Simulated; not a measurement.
## Does relaxation matter for the field gradients of SnS?

Start: a structure deposited in the COD, taken as it stands.

```cif
data_SnS
_symmetry_space_group_name_H-M 'Pnma'
_symmetry_Int_Tables_number 62
_cell_length_a 11.3200
_cell_length_b 4.0500
_cell_length_c 4.2420
_cell_angle_alpha 90.000
_cell_angle_beta 90.000
_cell_angle_gamma 90.000
loop_
_atom_site_label
_atom_site_type_symbol
_atom_site_symmetry_multiplicity
_atom_site_Wyckoff_symbol
_atom_site_fract_x
_atom_site_fract_y
_atom_site_fract_z
Sn Sn 4 c 0.1220 0.2500 0.0981
S S 4 c 0.8507 0.2500 0.4790
```

One atom of each set is listed.

Computed with an electronic-structure code: DFT, PBE, plane waves and PAW, scalar-relativistic, 420 eV cutoff, Γ-centred 4×11×10 k-points, Fermi–Dirac smearing 0.02 eV.

The largest force at the start is 0.12 eV/Å. Relaxing the ions at fixed cell moves them by 0.046 Å at most (atom 3, Sn) and 0.034 Å rms. End positions:

Sn (0.1204, 0.2500, 0.1080)
S (0.8517, 0.2500, 0.4769)

| site | moved (Å) | first shell before | first shell after | V_zz before (10²¹ V/m²) | η before |
| --- | --- | --- | --- | --- | --- |
| Sn | 0.046 | 3 S at 2.61–2.72 Å; also 2 S at 3.19 Å | 3 S at 2.64–2.70 Å; also 2 S at 3.22 Å | -12.84 | 0.16 |
| S | 0.014 | 3 Sn at 2.61–2.72 Å; also 2 Sn at 3.19 Å | 3 Sn at 2.64–2.70 Å; also 2 Sn at 3.22 Å | -2.59 | 0.11 |

Problem. What are V_zz and η after the relaxation?

Solution. 

```
site  V_zz after  η after  change of V_zz
  Sn      -11.20     0.30           +1.64
   S       -2.86     0.08           -0.27
```

The largest change of V_zz is on Sn, from -12.84 to -11.20. In per cent, |V_zz| changes by -13 on Sn, +10 on S (all sites that start above 0.5).

Without spin–orbit coupling (the program notes it for Sn) the gradients can shift by some per cent, and by up to a factor of two, as the program warns.

Time and hardware: of two timed runs behind this (inputs of 8 atoms), the shorter took 45 s of wall time and the longer 2.2 min, on one thread of Intel Xeon Platinum 8488C (Sapphire Rapids). Launch command: `dft run input.yaml --threads 1 --pin off --max-ram 3072MiB --backend cpu --events-out ev --progress --plain --runs-dir out`. The hosts were shared, and the program was a development build.
